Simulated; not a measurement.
# One structure type, several compounds

These are results of DFT, r2SCAN, all-electron LAPW, scalar-relativistic, not measurements.

All compounds have space group Fm-3m with 2 atoms in the primitive cell. V0, B0 and B0′ come from third-order Birch–Murnaghan fits to pressures at five volumes, with shape and internal coordinates held; prototypes and MP cells needn't be known phases. Spin-polarised runs start from parallel moments; other orders may lie lower.

Semilocal functionals without a Hubbard term describe localised f shells poorly; where the shell is localised, the real material differs.

No spin–orbit coupling, which matters for the heavy atoms here.

CuCl: Cu 4a (0.000 0.000 0.000), Cl 4b (0.500 0.000 0.000); MP-relaxed cell mp-571386; 9×9×9 mesh, smearing 0.02 eV; no spin
GdP: Gd 4a (0.000 0.000 0.000), P 4b (0.500 0.000 0.000); MP-relaxed cell mp-510401; 12×12×12 mesh, smearing 0.05 eV; polarised, ending at 7.0 μB
YAs: Y 4a (0.000 0.000 0.000), As 4b (0.500 0.000 0.000); MP-relaxed cell mp-933; 10×10×10 mesh, smearing 0.05 eV; no spin

Task: Order the compounds by bulk modulus, lowest first.
A. CuCl
B. YAs
C. GdP

Result: A (67 GPa), B (81 GPa), C (85 GPa).

Run times: 14 timed runs behind this (inputs of 2 atoms) needed 5 to 79 s of wall time each (median 15 s), on one thread of Intel Xeon 6975P-C (Granite Rapids), where recorded. Some hosts were shared, so the times are rough. The program was a development build.
